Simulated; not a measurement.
A run of the program:

File input.yaml:

```yaml
crystal:
  lattice:
    - [3.98, 0.0, 0.0]
    - [0.0, 3.98, 0.0]
    - [0.0, 0.0, 3.98]
  atoms:
    - { symbol: Tl, position: [0.0, 0.0, 0.0] }
    - { symbol: Br, position: [0.5, 0.5, 0.5] }
hamiltonian:
  xc: pbe
  pseudopotentials: { kind: paw }
  dispersion: d4
kpoints:
  mp_grid: { grid: [7, 7, 7] }
scf:
  occupations: { method: fermi_dirac, width: 0.05 }
output:
  forces: true
  stress: true
relax:
  f_tol: 0.01
  max_steps: 40
  cell: { stress_tol: 0.05 }
```

Potentials or basis: built-in PAW.

Command:

```sh
$ dft run input.yaml --threads 2 --pin off --max-ram 5632MiB --backend cpu --events-out ev --progress --plain --runs-dir out
```

Hardware: 2 threads of Intel(R) Xeon(R) Processor @ 2.50GHz (Skylake/Cascade Lake), on a shared host.

How long does it take, and how much memory?

Run time: 7.5 s on 2 threads of Intel(R) Xeon(R) Processor @ 2.50GHz (Skylake/Cascade Lake) (shared host), peak memory 0.35 GiB. Counts: scf iterations 39, plane waves 1357, k points 20, bands 14, ion steps 6.
